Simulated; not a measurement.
Runs of the program on EuSi2Pd2. It takes space group I4/mmm (No. 139, tetragonal). Conventional cell: a = 4.237 Å, b = 4.237 Å, c = 9.953 Å, α = 90.00°, β = 90.00°, γ = 90.00°. Around Eu (site symmetry 4/mmm) lie 8 Si at 3.23 Å and 8 Pd at 3.27 Å. Around Pd (site symmetry -4m2) lie 4 Si at 2.47 Å. Si (site symmetry 4mm) is surrounded by 1 Si at 2.42 Å and 4 Pd at 2.47 Å. The cell is a database's computed one.

| task | level | cell | cutoff (eV) | gap on the mesh (eV) | pressure (GPa) | moment (μB) | largest force (eV/Å) |
| --- | --- | --- | --- | --- | --- | --- | --- |
| projected density of states | r2SCAN | as given | 500 | none | -0.5 | 6.92 | 0.01 |
| projected density of states | PBEsol | as given | 420 | none | -3.8 | 6.81 | 0.07 |
| projected density of states | LDA | as given | 420 | none | -7.0 | 6.81 | (a) |
| single point | PBEsol | as given | 420 | none | -3.8 | 6.81 | 0.07 |
| relaxation of cell and atoms | PBEsol | relaxed | 420 | none | 0.0 | (b) | 0.01 |

Alike in all rows: potentials or basis built-in PAW; spin collinear, ferromagnetic start; k mesh 9 × 9 × 9; smearing fermi-dirac 0.05 eV.

Estimate the missing entries.

(a) 0.20; (b) 6.79.

Caveats: spin-orbit coupling is left out, which moves the levels of the heavy elements; without U or exact exchange the f levels are misplaced, which can close gaps and shift moments and volumes; the PAW data sets come from PBE, with cores solved anew for the run's functional, which leaves a small shift of forces and pressure; the density of states is complete only up to the lowest level of the last band computed (some runs); the magnetic or orbital state may not be the lowest (some runs); the plane-wave basis is chosen anew once the cell has moved, so the energies of steps on either side of that aren't comparable (some runs).

A k mesh can miss the band edges, and the runs leave out spin-orbit coupling on Eu, Pd.

A gap of «none» marks a metal or a gap under the smearing width.

Not every run made on this cell is shown here.

Timing: 5 timed runs behind this (inputs of 5 atoms) took 32 s to 2.4 min of wall time each (median 49 s), on 2 threads of Arm Neoverse V1 or Intel Xeon Platinum 8488C (Sapphire Rapids). For example: PBEsol single point, 32 s; PBEsol cell relaxation, 2.4 min. Launch command: `dft run input.yaml --threads 2 --pin off --max-ram 5632MiB --backend cpu --events-out ev --progress --plain --runs-dir out`. This isn't a like-for-like benchmark. The hosts were shared, and the program was a development build.
